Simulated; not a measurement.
**What moves the field gradients of BiPO₄?**

Cell of run 1: an entry of the Crystallography Open Database (COD; perhaps a calculated or model structure).

Space group P2_1/c (No. 14); a = 6.4764, b = 6.9408, c = 8.1774 Å, β = 126.61°.

| site | Wyckoff | site symmetry | x | y | z |
| --- | --- | --- | --- | --- | --- |
| Bi | 4e | 1 | 0.7989 | 0.1447 | 0.7129 |
| P | 4e | 1 | 0.3197 | 0.1615 | 0.7034 |
| O9 | 4e | 1 | 0.1842 | 0.0003 | 0.7383 |
| O13 | 4e | 1 | 0.1372 | 0.3410 | 0.6229 |
| O17 | 4e | 1 | 0.3518 | 0.1029 | 0.5382 |
| O21 | 4e | 1 | 0.5936 | 0.2011 | 0.8839 |

One atom of each set is listed.

Relaxed positions (PBE, cell held):

Bi (0.8058, 0.1471, 0.7173)
P (0.3147, 0.1620, 0.7008)
O9 (0.1825, 0.0048, 0.7414)
O13 (0.1361, 0.3419, 0.6207)
O17 (0.3521, 0.1031, 0.5346)
O21 (0.5957, 0.2044, 0.8850)

All runs are DFT with the program (plane waves and PAW, scalar-relativistic unless spin–orbit coupling is named, Γ-centred meshes, Fermi–Dirac smearing where given) in this cell.

Run 1: PBE, atoms as given; 420 eV, 5×4×4 k-points, smearing 0.02 eV.
Run 2: PBE, atoms relaxed; 420 eV, 5×4×4 k-points, smearing 0.02 eV.
Run 3: r2SCAN, at the relaxed atoms; 500 eV, 5×4×4 k-points, smearing 0.02 eV.

| run | Bi V_zz (η) | O17 V_zz (η) | O21 V_zz (η) |
| --- | --- | --- | --- |
| 1 | 5.04 (0.49) | 7.56 (0.79) | 7.49 (0.79) |

The results of the other runs, out of order. V_zz in 10²¹ V/m²; 3 of the 6 sets of like atoms are followed.

```csv
result,Bi V_zz (η),O17 V_zz (η),O21 V_zz (η)
A,4.62 (0.58),8.21 (0.75),8.57 (0.73)
B,4.54 (0.71),8.38 (0.72),8.77 (0.68)
```

Question: Which result belongs to which run?

Answer: A is run 2, B is run 3. Taken one at a time, the positions of the atoms (as given or relaxed) move the tensors on these sites by up to 3.48 (largest principal value of the change, on Bi), the functional (r2SCAN with its higher cutoff) by 0.83 (Bi).

Leaving out spin–orbit coupling shifts gradients on Bi by a few per cent, and by more where contributions nearly cancel. In runs 1, 3 the atoms aren't at the calculated equilibrium (largest force 2.5, 0.57 eV/Å). The cell isn't the equilibrium one in run 1 (calculated pressure 7 GPa, with larger principal stresses), and the entry's cell may itself be off.

Time and hardware: 3 timed runs behind this (inputs of 24 atoms) took 2.2 to 8.8 min of wall time each, on one thread of Arm Neoverse V1. Launch command: `dft run input.yaml --threads 1 --pin off --max-ram 3072MiB --backend cpu --events-out ev --progress --plain --runs-dir out`. The hosts were shared with other jobs. The program was a development build.
